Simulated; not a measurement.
The system is NbRu.

```
CELL_PARAMETERS angstrom
3.00000 0.00000 0.00000
0.00000 3.00000 0.00000
0.00000 0.00000 3.38000
ATOMIC_POSITIONS crystal
Ru 0.50000 0.50000 0.50000
Nb 0.00000 0.00000 0.00000
```

* Program: an electronic-structure code
* Task: relaxation of cell and atoms
* Functional: PBEsol
* Dispersion: D3(BJ)
* Potentials or basis: built-in PAW
* Cutoff: 420 eV (not typed: the program's choice for these potentials)
* k mesh: 9 × 9 × 8
* Occupations: fermi-dirac, width 0.05 eV
* Spin: no spin polarisation

At the start: volume 15.21 Å³/atom.

**Question.** How do energy, volume and symmetry change on relaxing?

**Answer.** It ends after 5 steps and the volume is 15.05 Å³/atom (-1.0 %); space group P4/mmm (No. 123, to 0.05 Å).

Step by step:
| step | energy change (eV) | largest force (eV/Å) | volume (Å³) |
| --- | --- | --- | --- |
| 1 | 0.0000 | 0.0000 | 30.42 |
| 2 | -0.0052 | 0.0000 | 30.15 |
| 3 | -0.0054 | 0.0000 | 30.12 |
| 4 | -0.0055 | 0.0000 | 30.11 |
| 5 | -0.0055 | 0.0000 | 30.11 |

Final structure:
```cif
data_structure
_symmetry_space_group_name_H-M 'P 1'
_symmetry_Int_Tables_number 1
_cell_length_a 3.0079
_cell_length_b 3.0079
_cell_length_c 3.3277
_cell_angle_alpha 90.000
_cell_angle_beta 90.000
_cell_angle_gamma 90.000
_cell_volume 30.11
loop_
_atom_site_label
_atom_site_type_symbol
_atom_site_fract_x
_atom_site_fract_y
_atom_site_fract_z
_atom_site_occupancy
Ru1 Ru 0.50000 0.50000 0.50000 1
Nb1 Nb 0.00000 0.00000 0.00000 1
```

Caveat: the plane-wave basis is chosen anew once the cell has moved, so the energies of steps on either side of that aren't comparable; pairwise dispersion overbinds metals, which lowers pressure and volume; the PAW data sets come from PBE, with cores solved anew for the run's functional, which leaves a small shift of forces and pressure.

The PBEsol+D3(BJ) cell relaxation behind this (2 atoms in its input) took 16 s (wall time) on 2 threads of Intel Xeon at 2.5 GHz (Skylake/Cascade Lake), with a peak memory of 0.38 GiB. The command was `dft run input.yaml --threads 2 --pin off --max-ram 5632MiB --backend cpu --events-out ev --progress --plain --runs-dir out`. The host was shared, and the program was a development build.
